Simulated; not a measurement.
**Nb3Si (Pm-3m): zero-pressure volume and bulk modulus with r²SCAN**

An exercise on one series of results from a longer session: the logs are not shown, and one member is left open.

Method: DFT r²SCAN, scalar-relativistic, plane waves, PAW.

1 further run of the same task is left out (it didn't finish). Runs told in other sessions of the task aren't counted.

## Starting point

Symmetry: Pm-3m, No. 221, cubic system. The conventional cell has a = 4.220 Å, b = 4.220 Å, c = 4.220 Å, α = 90.00°, β = 90.00°, γ = 90.00°. Nb (site symmetry 4/mmm) is surrounded by 8 Nb at 2.98 Å and 4 Si at 2.98 Å. Si (site symmetry m-3m) is surrounded by 12 Nb at 2.98 Å.

As a file:

```xyz
4
Lattice="4.2200 0.0000 0.0000 0.0000 4.2200 0.0000 0.0000 0.0000 4.2200" Properties=species:S:1:pos:R:3 pbc="T T T"
Nb    0.0000    2.1100    2.1100
Nb    2.1100    0.0000    2.1100
Nb    2.1100    2.1100    0.0000
Si    0.0000    0.0000    0.0000
```

An earlier run on this cell at PBE gave -15.48 GPa at 18.788 Å³/atom (6×6×6 mesh), a metal on this mesh. The cell is stretched at this level.

The first run:

input.yaml reads:

```yaml
crystal:
  lattice:
    - [4.2199991015, 0.0, 0.0]
    - [0.0, 4.2199991015, 0.0]
    - [0.0, 0.0, 4.2199991015]
  atoms:
    - { symbol: Nb, position: [0.0, 0.5, 0.5] }
    - { symbol: Nb, position: [0.5, 0.0, 0.5] }
    - { symbol: Nb, position: [0.5, 0.5, 0.0] }
    - { symbol: Si, position: [0.0, 0.0, 0.0] }
basis:
  ecutwfc: 500
  ecutrho_ratio: 4
kpoints:
  mp_grid: { grid: [6, 6, 6] }
hamiltonian:
  xc: r2scan
scf:
  occupations: { method: gaussian, width: 0.05 }
output:
  forces: true
  stress: true
  eigenvalues: true
```

Command:

```console
$ dft run input.yaml --threads 4 --pin off --max-ram 8192MiB --backend cpu --events-out ev --progress --plain --runs-dir out
```

Steps of the session up to this table: At the given cell; Stepping to 16.909 Å³/atom; Stepping to 16.740 Å³/atom; Volume × 0.98 of the new zero; Volume × 1.02 of the new zero; Volume × 0.96 of the new zero; Volume × 1.04 of the new zero.

One of the session's tables, all rows but one given; the rest of the session is left out.

It belongs to the step «Energy and pressure against volume». 

| volume (Å³/atom) | energy (meV/atom) | pressure (GPa) |
| --- | --- | --- |
| 16.071 | 16.52 | 8.16 |
| 16.406 | 3.96 | 3.86 |
| 16.740 | 0.00 | -0.02 |
| 17.075 | ? | ? |
| 17.410 | 14.63 | -6.72 |

Estimate the missing values for volume (Å³/atom) = 17.075.

Worked estimate for «energy (meV/atom)». A straight line through the neighbours (16.740, 0.00) and (17.410, 14.63) gives 0.00 + (14.63 − 0.00) × (17.075 − 16.740) / (17.410 − 16.740) = 7.32; a parabola fitted to 3 rows on both sides gives 3.55.

As computed: energy (meV/atom): 3.81; pressure (GPa): -3.54. In «energy (meV/atom)» the line misses by +3.51 and the parabola by -0.26.

Wall time of the runs with 4 atoms in the input, where recorded: PBE single point, 0.86 s; r2SCAN single point (7 runs), 1.5 to 1.6 s each. They ran on 4 threads of Arm Neoverse V1. Each time covers all that its run computed. The hosts were shared, and the program was a development build.
